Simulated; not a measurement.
# LiMnAs (P4/nmm): from the listed cell to zero pressure

Where does the pressure of LiMnAs (P4/nmm) vanish?

Program: an electronic-structure code. Level of theory: DFT PBE, scalar-relativistic, plane waves, PAW. These are calculated values, not measurements.

## Step 1: The structure to begin with

Symmetry: P4/nmm, No. 129, tetragonal system. Conventional cell: a = 4.263 Å, b = 4.263 Å, c = 6.179 Å, α = 90.00°, β = 90.00°, γ = 90.00°. Li (site symmetry -4m2) is surrounded by 4 As at 2.66 Å and 4 Li at 3.01 Å. Mn (site symmetry -4m2) has 4 As at 2.60 Å as nearest neighbours. As (site symmetry 4mm) is surrounded by 4 Mn at 2.60 Å and 4 Li at 2.66 Å.

As a file:

```cif
data_structure
_symmetry_space_group_name_H-M 'P 1'
_symmetry_Int_Tables_number 1
_cell_length_a 4.2630
_cell_length_b 4.2630
_cell_length_c 6.1790
_cell_angle_alpha 90.000
_cell_angle_beta 90.000
_cell_angle_gamma 90.000
_cell_volume 112.29
loop_
_atom_site_label
_atom_site_type_symbol
_atom_site_fract_x
_atom_site_fract_y
_atom_site_fract_z
_atom_site_occupancy
Li1 Li 0.00000 0.00000 0.50000 1
Li2 Li 0.50000 0.50000 0.50000 1
Mn1 Mn 0.00000 0.00000 0.00000 1
Mn2 Mn 0.50000 0.50000 0.00000 1
As1 As 0.00000 0.50000 0.75800 1
As2 As 0.50000 0.00000 0.24200 1
```

Starting moments: Mn 3.50 μB.

## Step 2: First run, at the start cell

Input file input.yaml:

```yaml
crystal:
  lattice:
    - [4.263, 0.0, 0.0]
    - [0.0, 4.263, 0.0]
    - [0.0, 0.0, 6.179]
  atoms:
    - { symbol: Li, position: [0.0, 0.0, 0.5] }
    - { symbol: Li, position: [0.5, 0.5, 0.5] }
    - { symbol: Mn, position: [0.0, 0.0, 0.0], spin: 3.5 }
    - { symbol: Mn, position: [0.5, 0.5, 0.0], spin: 3.5 }
    - { symbol: As, position: [0.0, 0.5, 0.758] }
    - { symbol: As, position: [0.5, 0.0, 0.242] }
basis:
  ecutwfc: 420
  ecutrho_ratio: 4
kpoints:
  mp_grid: { grid: [10, 10, 6] }
hamiltonian:
  xc: pbe
scf:
  occupations: { method: gaussian, width: 0.05 }
output:
  forces: true
  stress: true
  eigenvalues: true
  populations: true
magnetization:
  spin_polarized: true
relax:
  f_tol: 0.01
  max_steps: 60
  cell: { stress_tol: 0.04 }
```

On the command line:

```bash
> dft run input.yaml --threads 4 --pin off --max-ram 10240MiB --backend cpu --events-out ev --progress --plain --runs-dir out
```

Standard output:

```text
Warning: RAYON_NUM_THREADS=4 ignored (pool sized by the plan → 4); use --threads N
Engine: dft, x86_64-unknown-linux-gnu
Pseudopotentials: kind: paw
Pseudopotential: Li, paw, valence charge 3, recommended cutoff 420 eV (normal), Li.paw
Pseudopotential: Mn, paw, valence charge 15, recommended cutoff 420 eV (normal), Mn.paw
Pseudopotential: As, paw, valence charge 15, recommended cutoff 420 eV (normal), As.paw
Functional definition: PBE
  parameter kappa = 0.804
  parameter beta = 0.06672455060314922
  exchange = pbe_x(kappa = kappa, mu = beta*pi^2/3)
  correlation = pbe_c(beta = beta)
Crystal: 6 atoms, lattice volume = 112.292 Å³
Basis set: ecut = 420 eV, 2189 PW (Γ), exchange–correlation on 60×60×90 points (8 copies of the dense FFT grid, shifted against one another)
Bands: 44, of which v1, the nominal top of the filled ones, is band 33 counted from 1 (32 counted from 0)
Symmetry: 16 space group operations
Space group: P4/nmm (ITA 129), of the structure as read, at distance tolerance 4.8e-5 Å
Magnetic group: BNS 129.411 (UNI 1071), of the structure as read, at distance tolerance 4.8e-5 Å
k-points: 84 of 600
Non-local potential: Li, projectors of the file, l = 0: 3, l = 1: 2, l = 2: 1
Non-local potential: Mn, projectors of the file, l = 0: 3, l = 1: 2, l = 2: 3, l = 3: 1
Non-local potential: As, projectors of the file, l = 0: 2, l = 1: 2, l = 2: 3, l = 3: 1
PAW form: soft (Blöchl's): semilocal exchange-correlation on the pseudo side does not see the compensation charge
PAW one-centre angular grid: Li, 110 points (default); XC on 64 Gauss nodes
PAW one-centre angular grid: Mn, 590 points (default); XC on 64 Gauss nodes
PAW one-centre angular grid: As, 590 points (default); XC on 64 Gauss nodes
Initial density: superposition of atomic densities (chi_scale 0.1, normalization cell, long waves kept (reshape's long-wave potential 0.04 eV rms))
Starting moments: Σ|m| = 7 μB on 2 of 6 sites
Initial wavefunctions: pseudopotential atomic-orbital guess
Functional: x = pbe(κ = 0.804, μ = 0.2195149727645171), c = pbe(β = 0.06672455060314922)
SCF iter   1: F=—  HF=-17919.853045 eV  |F-HF|=—  |Δ(HF+E_count)|=         —  Δρ=6.08e-2 (↑6.08e-2 ↓2.34e-2)  dr2=7.23e0  dr2_m=5.32e-1  M=7.338 μB ∫|m|=7.623 μB  β_m=0.30  ethr=3.10e-3  ⟨swp⟩=5.6  Hψ=24557  notcnv=0  defer=12
Mixer restart at iter 1: flushing history
preconditioner: auto → Kerker (q_TF=auto, 2.497 Å⁻¹)  [metal: Δε(μ)=0.014 eV  Ē_g=6.654 eV  σ=0.050 eV  W_gap=0.15  n_scr=28 (ndim 8)  ℏωp=17.9 eV  f_vac=0.000  D(μ)=4.73/eV (n_scr^D=36)]
spin=Collinear: Kerker preconditioning applied to the charge; magnetization (m = ρ↑ − ρ↓) channel mixes plain (no charge-response kernel on spin).
SCF iter   2: F=—  HF=-17920.527477 eV  |F-HF|=—  |Δ(HF+E_count)|=   6.74e-1  Δρ=2.78e-2 (↑2.78e-2 ↓1.35e-2)  dr2=1.86e0  dr2_m=1.60e-1  M=7.394 μB ∫|m|=7.681 μB  β_m=0.41  ethr=3.10e-3  ⟨swp⟩=2.7  Hψ=13797  notcnv=0  defer=662
SCF iter   3: F=—  HF=-17920.919018 eV  |F-HF|=—  |Δ(HF+E_count)|=   3.92e-1  Δρ=1.10e-2 (↑1.10e-2 ↓7.79e-3)  dr2=4.26e-1  dr2_m=3.72e-2  M=7.546 μB ∫|m|=7.840 μB  β_m=0.61  ethr=2.82e-3  ⟨swp⟩=2.1  Hψ=10179  notcnv=0  defer=643
SCF iter   4: F=—  HF=-17920.900942 eV  |F-HF|=—  |Δ(HF+E_count)|=   1.81e-2  Δρ=5.81e-3 (↑3.10e-3 ↓5.81e-3)  dr2=7.21e-2  dr2_m=4.95e-3  M=7.872 μB ∫|m|=8.163 μB  β_m=0.81  ethr=6.46e-4  ⟨swp⟩=2.8  Hψ=11584  notcnv=0  defer=632
SCF iter   5: F=—  HF=-17920.974623 eV  |F-HF|=—  |Δ(HF+E_count)|=         —  Δρ=6.21e-3 (↑6.21e-3 ↓6.10e-3)  dr2=1.86e-2  dr2_m=3.73e-2  M=8.239 μB ∫|m|=8.479 μB  β_m=0.81  ethr=1.09e-4  ⟨swp⟩=2.3  Hψ=12472  notcnv=0  defer=609
Mixer restart at iter 5: flushing history
SCF iter   6: F=—  HF=-17920.970757 eV  |F-HF|=—  |Δ(HF+E_count)|=   3.87e-3  Δρ=2.32e-3 (↑1.75e-3 ↓2.32e-3)  dr2=9.38e-3  dr2_m=3.66e-3  M=8.281 μB ∫|m|=8.519 μB  β_m=0.90  ethr=2.82e-5  ⟨swp⟩=2.2  Hψ=10419  notcnv=0  defer=601
SCF iter   7: F=—  HF=-17920.970471 eV  |F-HF|=—  |Δ(HF+E_count)|=   2.85e-4  Δρ=1.31e-3 (↑1.31e-3 ↓4.59e-4)  dr2=2.89e-3  dr2_m=2.75e-4  M=8.299 μB ∫|m|=8.537 μB  β_m=0.77  ethr=1.42e-5  ⟨swp⟩=2.3  Hψ=12624  notcnv=0  defer=602
SCF iter   8: F=—  HF=-17920.970154 eV  |F-HF|=—  |Δ(HF+E_count)|=   3.18e-4  Δρ=6.51e-4 (↑6.51e-4 ↓4.75e-4)  dr2=5.35e-4  dr2_m=2.72e-4  M=8.284 μB ∫|m|=8.526 μB  β_m=0.89  ethr=4.38e-6  ⟨swp⟩=2.0  Hψ=13759  notcnv=0  defer=601
SCF iter   9: F=—  HF=-17920.970437 eV  |F-HF|=—  |Δ(HF+E_count)|=   2.83e-4  Δρ=2.81e-4 (↑1.27e-4 ↓2.81e-4)  dr2=2.30e-4  dr2_m=1.44e-5  M=8.271 μB ∫|m|=8.515 μB  β_m=0.84  ethr=8.11e-7  ⟨swp⟩=2.7  Hψ=12742  notcnv=0  defer=600
SCF iter  10: F=—  HF=-17920.970450 eV  |F-HF|=—  |Δ(HF+E_count)|=   1.29e-5  Δρ=7.52e-5 (↑7.52e-5 ↓7.35e-5)  dr2=5.21e-5  dr2_m=3.39e-8  M=8.265 μB ∫|m|=8.510 μB  β_m=0.88  ethr=3.48e-7  ⟨swp⟩=2.0  Hψ=11262  notcnv=0  defer=600
SCF iter  11: F=—  HF=-17920.970469 eV  |F-HF|=—  |Δ(HF+E_count)|=   1.87e-5  Δρ=1.15e-4 (↑3.88e-5 ↓1.15e-4)  dr2=2.65e-5  dr2_m=3.20e-6  M=8.266 μB ∫|m|=8.511 μB  β_m=0.94  ethr=7.89e-8  ⟨swp⟩=2.0  Hψ=11191  notcnv=0  defer=601
SCF iter  12: F=—  HF=-17920.970475 eV  |F-HF|=—  |Δ(HF+E_count)|=   6.48e-6  Δρ=8.13e-6 (↑7.74e-6 ↓8.13e-6)  dr2=1.99e-7  dr2_m=4.25e-8  M=8.268 μB ∫|m|=8.512 μB  β_m=0.93  ethr=4.02e-8  ⟨swp⟩=2.0  Hψ=9323  notcnv=0  defer=601
SCF iter  13: F=—  HF=-17920.970475 eV  |F-HF|=—  |Δ(HF+E_count)|=   1.52e-7  Δρ=4.96e-6 (↑2.46e-6 ↓4.96e-6)  dr2=9.11e-8  dr2_m=2.52e-9  M=8.268 μB ∫|m|=8.512 μB  β_m=0.97  ethr=3.02e-10  ⟨swp⟩=2.1  Hψ=11372  notcnv=0  defer=601
SCF iter  14: F=-17920.970475 eV  HF=-17920.970475 eV  |F-HF|=4.73e-9  |Δ(HF+E_count)|=   1.29e-8  Δρ=1.31e-6 (↑5.45e-7 ↓1.31e-6)  dr2=7.23e-9  dr2_m=5.74e-10  M=8.268 μB ∫|m|=8.512 μB  ethr=1.38e-10  ⟨swp⟩=7.9  Hψ=29636  notcnv=0
SCF 1 converged in 14 iterations: F = -17920.970475 eV  dr2 = 7.23e-9
relax step   1: F+E_penalty+E_count = -17920.97047548 eV  Δ(F+E_penalty+E_count) = +0.000e0 eV  max|allowed force component| = 5.061e-1 eV/Å  Δτ_max = 0.0000 Å  P = -2.310 GPa  Ω = 112.292 Å³  (14 SCF iters, dr2 threshold 1.00e-7 eV, accepted)
[... from here on, the SCF cycles and remarks between the steps are left out ...]
relax step   2: F+E_penalty+E_count = -17921.04698187 eV  Δ(F+E_penalty+E_count) = -7.651e-2 eV  max|allowed force component| = 2.476e-1 eV/Å  Δτ_max = 0.0480 Å  P = -1.586 GPa  Ω = 108.943 Å³  energy of the carried Pulay correction = +5.956e-4 eV  (11 SCF iters, dr2 threshold 6.00e-7 eV, accepted)
relax step   3: F+E_penalty+E_count = -17921.07779384 eV  Δ(F+E_penalty+E_count) = -3.081e-2 eV  max|allowed force component| = 1.111e-1 eV/Å  Δτ_max = 0.0449 Å  P = +0.472 GPa  Ω = 102.197 Å³  energy of the carried Pulay correction = +1.852e-3 eV  (11 SCF iters, dr2 threshold 6.00e-7 eV, accepted)
relax step   4: F+E_penalty+E_count = -17921.08343980 eV  Δ(F+E_penalty+E_count) = -5.646e-3 eV  max|allowed force component| = 2.290e-2 eV/Å  Δτ_max = 0.0148 Å  P = +0.218 GPa  Ω = 103.610 Å³  energy of the carried Pulay correction = +1.582e-3 eV  (9 SCF iters, dr2 threshold 6.00e-7 eV, accepted)
relax step   5: F+E_penalty+E_count = -17921.08260727 eV  Δ(F+E_penalty+E_count) = +8.325e-4 eV  max|allowed force component| = 4.692e-2 eV/Å  Δτ_max = 0.0042 Å  P = -0.347 GPa  Ω = 104.830 Å³  energy of the carried Pulay correction = +1.352e-3 eV  (8 SCF iters, dr2 threshold 1.27e-7 eV, rejected (line search))
relax step   6: F+E_penalty+E_count = -17921.08370641 eV  Δ(F+E_penalty+E_count) = -2.666e-4 eV  max|allowed force component| = 5.968e-4 eV/Å  Δτ_max = 0.0011 Å  P = -0.000 GPa  Ω = 104.090 Å³  energy of the carried Pulay correction = +1.492e-3 eV  (11 SCF iters, accepted)
relax step   7: F+E_penalty+E_count = -17921.08230720 eV  Δ(F+E_penalty+E_count) = +1.399e-3 eV  max|allowed force component| = 7.968e-4 eV/Å  Δτ_max = 0.0000 Å  P = -0.002 GPa  Ω = 104.090 Å³  stress off target by 4.94e-3 GPa  SCF on the basis re-selected at this cell (its energy is not comparable with the rows above)  (11 SCF iters)
basis re-selected at this cell: Δ(F+E_penalty+E_count) = +1.399e-3 eV, ΔP = -0.002 GPa vs the last step (what re-selecting the basis moved, of the pressure what is left beyond the Pulay correction that the steps carried, after the strain that the cell walked since its last selection, with what the two solves' SCF thresholds leave and, on support functions, any second-order correction that the steps lacked; it is no measure of the basis error at this ecutwfc). This SCF's stress stands 4.94e-3 GPa from its target on what of the cell is left free (relax.cell.stress_tol is 4.00e-2 GPa) and its largest allowed force component is 7.97e-4 eV/Å (relax.f_tol is 1.00e-2 eV/Å): within both
WARN: an SCF from antiferromagnetic starting moments (0.00, 0.00, -3.50, 3.50, 0.00, 0.00 Bohr magnetons, atom by atom) was not made, by what the run has read of turns of its moments that order reads lower: the deck asks for what bars it, or types moments that do (magnetization.spin_polarized, in the input reference, names some of the keys), or the run goes by scf.lower_state_search: light, the default, which as a rule tries one only behind a close that has lost an order of both signs, or on which an open d or half-filled 4f shell of a PAW file has lost a moment that was set nearer to Hund's than to what is left; or, under a Hubbard U, one that names an f shell that the input leaves bare beside given moments, or a larger moment for a shell of low spin that is given one. standard, with a start from the atoms, tries one behind each close (in a relaxation, ahead of its steps or at their end). To set out from that order, type those moments (crystal.atoms[].spin; where shells were raised to Hund's moment, beside crystal.symmetry.detect: false) under scf.lower_state_search: light. The bands of the close that named these starting moments, or of the one ahead of a search that led to it (under cold or Methfessel-Paxton smearing those of the Gaussian ahead of it) read a cost of -481.22 meV for the turn to them, carried on from a small turn (-481.22 by the pairs of d shells alone)
SCF converged after 11 iterations
Magnetization: 7.0427 μB (36.5214 up, 29.4786 down)
Absolute magnetization: 7.4392 μB (∫|ρ↑−ρ↓|, with the PAW one-centre terms)
Spin contamination: 0.1971 ħ² per cell (⟨S²⟩ above its minimum at these occupations)
Per-site moments (μB) at R_I (Å): [(0.029288901364668357, 1.089730358538996), (0.029288901364668506, 1.089730358538996), (3.249492062023955, 1.029560280739241), (3.249492062023955, 1.029560280739241), (-0.06154174014009568, 1.029560280739241), (-0.061541740140095766, 1.029560280739241)]
Free energy (F): -17921.082307 eV
Harris-Foulkes:  -17921.082307 eV  (|F-HF|=7.28e-12)
Internal energy: -17921.078493 eV  (E = F + TS)
E sigma→0 (E₀):  -17921.080400 eV
Entropy (-TS):   -0.003814 eV (-0.636 meV/atom)
Fermi energy:    9.008182 eV
--- Per-component energies (eV) ---
  E_band       = -1293.081059
  E_kinetic    = 858.064929
  E_local      = -10016.963199  (includes V_loc(G=0)·N_el)
  E_nonlocal   = -911.153327
  E_hartree    = 4712.861032
  E_xc         = -405.428981
  E_vxc        = -474.865666  (∫ρ·V_xc dr)
  E_paw        = -6322.204052  (= ΣΔE_a)
  E_vpaw       = -173.885855  (= ΣTr[D̂ρ^β])
  E_aug_tail   = 0.000042  (compensation charges beyond the density's cutoff)
  E_ewald      = -5836.254937
  E_smearing   = -0.003814  (= −TS)
  E_closure    = 0.000000  (closes the sum)
  Σ components = -17921.082307   (vs F -17921.082307, Δ=0.00e0)
--- Forces (eV/Å), atoms counted from 1 ---
  atom   1  Li     0.00000000     0.00000000     0.00000000
  atom   2  Li     0.00000000     0.00000000    -0.00000000
  atom   3  Mn     0.00000000     0.00000000     0.00000000
  atom   4  Mn     0.00000000     0.00000000     0.00000000
  atom   5  As     0.00000000     0.00000000     0.00079676
  atom   6  As     0.00000000     0.00000000    -0.00079676
  max |Σ_I F_I| component: 0.00e0 eV/Å
--- Stress (GPa, compression-positive) ---
       -0.000373       0.000000       0.000000
        0.000000      -0.000373       0.000000
        0.000000       0.000000      -0.004939
  P = ⅓ Tr σ = -0.0019 GPa (-0.019 kbar)
--- Band table (eV; the first three rows and the last of 168) ---
  k-point 0 ↑: bands = ["-71.8772", "-71.8656", "-40.8500", "-40.8366", "-40.5598", "-40.5598", "-40.4962", "-40.4962", "-37.4803", "-37.4599", "-26.3554", "-26.3543", "-26.3543", "-26.3542", "-26.3539", "-26.3539", "-26.3432", "-26.3431", "-26.3364", "-26.3358", "-3.0179", "-1.8602", "3.8085", "4.8317", "5.1139", "5.1139", "5.8548", "5.8548", "5.8979", "6.7133", "7.1419", "7.4783", "7.6878", "7.6878", "8.2858", "9.7510", "10.5584", "10.5584", "10.7273", "11.5301", "12.5942", "12.7797", "12.8808", "12.8808"]
[... 3 lines left out ...]
--- Relaxed structure (6 steps of the walk, 5 accepted, 1 SCFs on fresh bases) ---
  F+E_penalty+E_count = -17921.08230720 eV   max|allowed force component| = 7.968e-4 eV/Å   (the final SCF, on the basis selected at the relaxed cell)
  cell:  # Å, volume = 104.0899 Å³
    - [4.147801168519465, 3.403581808550082e-34, 0.0]
    - [3.403581808550082e-34, 4.147801168519465, 0.0]
    - [0.0, 0.0, 6.0502392866860495]
  atoms:
    - { symbol: Li, position: [2.3824234555722654e-36, -2.3530108203182865e-37, 0.5] }
    - { symbol: Li, position: [0.5, 0.5, 0.5] }
    - { symbol: Mn, position: [-3.2648025131916215e-36, 1.1765054101591431e-36, 0.0] }
    - { symbol: Mn, position: [0.5, 0.5, 0.0] }
    - { symbol: As, position: [-3.264802513191627e-36, 0.5, 0.7704728396314093] }
    - { symbol: As, position: [0.5, -1.7353454799847436e-36, 0.22952716036859058] }
--- Löwdin populations: 6 sites ---
  site symbol       q [e]    m [muB]
     0     Li      2.3898     0.0227
     1     Li      2.3898     0.0227
     2     Mn     14.3103     3.5305
     3     Mn     14.3103     3.5305
     4     As     16.0117    -0.0586
     5     As     16.0117    -0.0586
  spilling = 0.008735 (of n_electrons = 66.000000)
```

Caution: the run may have ended on a state that is not the lowest.

Wall time 36 s (4 threads of AMD EPYC 9R45 (Zen 5), shared host); peak memory 0.98 GiB.

How the relaxation went:

| step | energy from step 1 (meV/atom) | largest force component (eV/Å) | pressure (GPa) | volume (Å³/atom) |
| --- | --- | --- | --- | --- |
| 1 | 0.0 | 0.506 | -2.31 | 18.715 |
| 2 | -12.8 | 0.248 | -1.59 | 18.157 |
| 3 | -17.9 | 0.111 | 0.47 | 17.033 |
| 4 | -18.8 | 0.023 | 0.22 | 17.268 |
| 5 | -18.7 | 0.047 | -0.35 | 17.472 |
| 6 | -18.9 | 0.001 | 0.00 | 17.348 |
| 7 | -18.6 | 0.001 | 0.00 | 17.348 |

Step 1 is the start. Step 5 was tried and not accepted. Step 7 repeats the geometry before it on a plane-wave basis chosen anew for the final cell, which shifts the energy by +0.2 meV/atom. The run keeps the 16 symmetry operations that it found, so it can't reach a distortion that breaks them.

Result: volume 17.348 Å³/atom, pressure 0.00 GPa, no gap, moments in the atoms' spheres Mn 3.25; As -0.06 μB.

## Step 3: Summary of results

```
              quantity                                                                      value
                volume                                                             17.348 Å³/atom
              pressure                                                                   0.00 GPa
     conventional cell  a = 4.148 Å, b = 4.148 Å, c = 6.050 Å, α = 90.00°, β = 90.00°, γ = 90.00°
       gap on the mesh                                                               none (metal)
moments in the spheres                                                       Mn 3.25; As -0.06 μB
```

In words: The volume went from 18.72 to 17.35 Å³/atom (-7.3 %), where 0.00 GPa is left. Only the order of the starting moments is followed; others weren't tried in this session.
